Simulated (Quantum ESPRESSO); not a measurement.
A run of Quantum ESPRESSO 7.5 is set up as follows.

Contents of pw.in:

```
&CONTROL
  calculation = 'scf'
  prefix = 'pwscf'
  outdir = './tmp'
  pseudo_dir = './pseudo'
  tprnfor = .true.
  tstress = .true.
  disk_io = 'low'
/
&SYSTEM
  ibrav = 0
  celldm(1) = 8
  nat = 3
  ntyp = 2
  ecutwfc = 45
  ecutrho = 360
  nbnd = 18
  input_dft = 'XC-000I-000I-120L-135L-000I-000I'
  occupations = 'smearing'
  smearing = 'fd'
  degauss = 0.00367493
/
&ELECTRONS
  conv_thr = 6d-10
  electron_maxstep = 120
  mixing_beta = 0.5
/
ATOMIC_SPECIES
Ba   137.3270 ba_pbe_v1.uspp.F.UPF
O     15.9990 o_pbe_v1.2.uspp.F.UPF
CELL_PARAMETERS alat
 -0.4489989272111   0.4489989272111   0.8006060942743
  0.4489989272111  -0.4489989272111   0.8006060942743
  0.4489989272111   0.4489989272111  -0.8006060942743
ATOMIC_POSITIONS crystal
Ba     0.0000000000    0.0000000000    0.0000000000
O      0.6093000000    0.6093000000    0.0000000000
O      0.3907000000    0.3907000000    0.0000000000
K_POINTS automatic
8 8 8 1 1 1
```

The input gamma.in:

```
&CONTROL
  calculation = 'bands'
  prefix = 'pwscf'
  outdir = './tmp'
  pseudo_dir = './pseudo'
  disk_io = 'low'
  verbosity = 'high'
/
&SYSTEM
  ibrav = 0
  celldm(1) = 8
  nat = 3
  ntyp = 2
  ecutwfc = 45
  ecutrho = 360
  nbnd = 18
  input_dft = 'XC-000I-000I-120L-135L-000I-000I'
  occupations = 'smearing'
  smearing = 'fd'
  degauss = 0.00367493
/
&ELECTRONS
  conv_thr = 1d-08
  electron_maxstep = 120
  mixing_beta = 0.5
  diago_full_acc = .true.
  startingwfc = 'random'
/
ATOMIC_SPECIES
Ba   137.3270 ba_pbe_v1.uspp.F.UPF
O     15.9990 o_pbe_v1.2.uspp.F.UPF
CELL_PARAMETERS alat
 -0.4489989272111   0.4489989272111   0.8006060942743
  0.4489989272111  -0.4489989272111   0.8006060942743
  0.4489989272111   0.4489989272111  -0.8006060942743
ATOMIC_POSITIONS crystal
Ba     0.0000000000    0.0000000000    0.0000000000
O      0.6093000000    0.6093000000    0.0000000000
O      0.3907000000    0.3907000000    0.0000000000
K_POINTS crystal
1
0.0 0.0 0.0 1
```

scf2.in

```
&CONTROL
  calculation = 'scf'
  prefix = 'pwscf'
  outdir = './tmp'
  pseudo_dir = './pseudo'
  tprnfor = .true.
  tstress = .true.
  disk_io = 'low'
/
&SYSTEM
  ibrav = 0
  celldm(1) = 8
  nat = 3
  ntyp = 2
  ecutwfc = 45
  ecutrho = 360
  nbnd = 18
  input_dft = 'XC-000I-000I-120L-135L-000I-000I'
  occupations = 'fixed'
/
&ELECTRONS
  conv_thr = 1d-13
  electron_maxstep = 120
  mixing_beta = 0.5
  startingpot = 'file'
/
ATOMIC_SPECIES
Ba   137.3270 ba_pbe_v1.uspp.F.UPF
O     15.9990 o_pbe_v1.2.uspp.F.UPF
CELL_PARAMETERS alat
 -0.4489989272111   0.4489989272111   0.8006060942743
  0.4489989272111  -0.4489989272111   0.8006060942743
  0.4489989272111   0.4489989272111  -0.8006060942743
ATOMIC_POSITIONS crystal
Ba     0.0000000000    0.0000000000    0.0000000000
O      0.6093000000    0.6093000000    0.0000000000
O      0.3907000000    0.3907000000    0.0000000000
K_POINTS automatic
8 8 8 1 1 1
```

Contents of ph.in:

```
dielectric of BaO2
&INPUTPH
  prefix = 'pwscf'
  outdir = './tmp'
  tr2_ph = 1d-18
  fildyn = 'dyn'
  niter_ph = 90
  alpha_mix(1) = 0.7
  epsil = .true.
  trans = .false.
  zeu = .true.
/
0.0000000000 0.0000000000 0.0000000000
```

Potentials or basis: GBRV 1.5 PBE.

Run with:

```bash
$ OMP_NUM_THREADS=1 pw.x -in pw.in > pw.out
$ OMP_NUM_THREADS=1 pw.x -in gamma.in > gamma.out
$ OMP_NUM_THREADS=1 pw.x -in scf2.in > scf2.out
$ OMP_NUM_THREADS=1 ph.x -in ph.in > ph.out
```

(1) Estimate the electronic dielectric tensor (diagonal).

(2) What does it give for the Born charges (mean of the diagonal)?

(3) What does it give for the largest force?

(4) What does it give for the pressure?

Answers

(1) 3.56, 3.56, 3.83.

(2) Ba +2.93; O -1.47 e.

(3) 0.119 eV/Å.

(4) 1.0 GPa.

Caveat: the potentials were made for another functional, which shifts forces and pressure.

Run time: the Quantum ESPRESSO run behind this (3 atoms in its input) needed 13 min on one thread of Intel Xeon at 2.5 GHz (Skylake/Cascade Lake). The host was shared with other jobs, which can slow a run.
